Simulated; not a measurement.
## AgAu: strain energy, fitted

AgAu, P-6m2, a = 2.870 Å, c = 4.718 Å. The structure is a Materials Project entry; whether it is the stable form wasn't checked. The program: PBEsol, PAW, 420 eV, Γ-centred 18×18×10 mesh on 2 atoms, Gaussian smearing 0.10 eV; no spin polarisation. Series: biaxial strain in the a-b plane, c and atoms relaxed; x is the strain in per cent. y is the free energy over the unstrained cell, V0 = 16.830 Å³/atom.

```
x (%) y (meV/atom)
 -4.5         54.66
 -3.0         22.84
 -1.5          5.53
  0.0          0.00
  1.5          4.81
  3.0         18.01
  4.5             ?
```

Task: Fit y = c2 x² + c3 x³ to the other rows, turn c2 into a modulus, and predict the missing energy.

Result: Least squares on the rows shown. y = 2.2776 x² − 0.093099 x³. In eV per unit strain² c2 is 22.78; M is the biaxial modulus (E = M V0 ε²): 22.78 × 160.2 / (16.830) = 217 GPa. At x = 4.5 the fit asked for gives 37.64 meV/atom. The run gave 38.59 meV/atom, so the fit is 0.95 meV/atom too low, 1.7 % of the span of the series, against an rms of 0.09 meV/atom on the fitted rows. The row lies outside the fitted range. With a term in x⁴ added, a fit to the same known rows predicts 38.18 meV/atom, which recovers part of the miss; the known rows don't hold the rest.

Spin–orbit coupling is left out, which can shift energies with elements as heavy as these.

Wall times with 2 atoms in the input, where recorded: PBEsol single point, 12 s; PBEsol cell relaxation (6 runs), 27 to 38 s each. They ran on one thread (processor not recorded). Each time covers all that its run computed. The program was a development build.
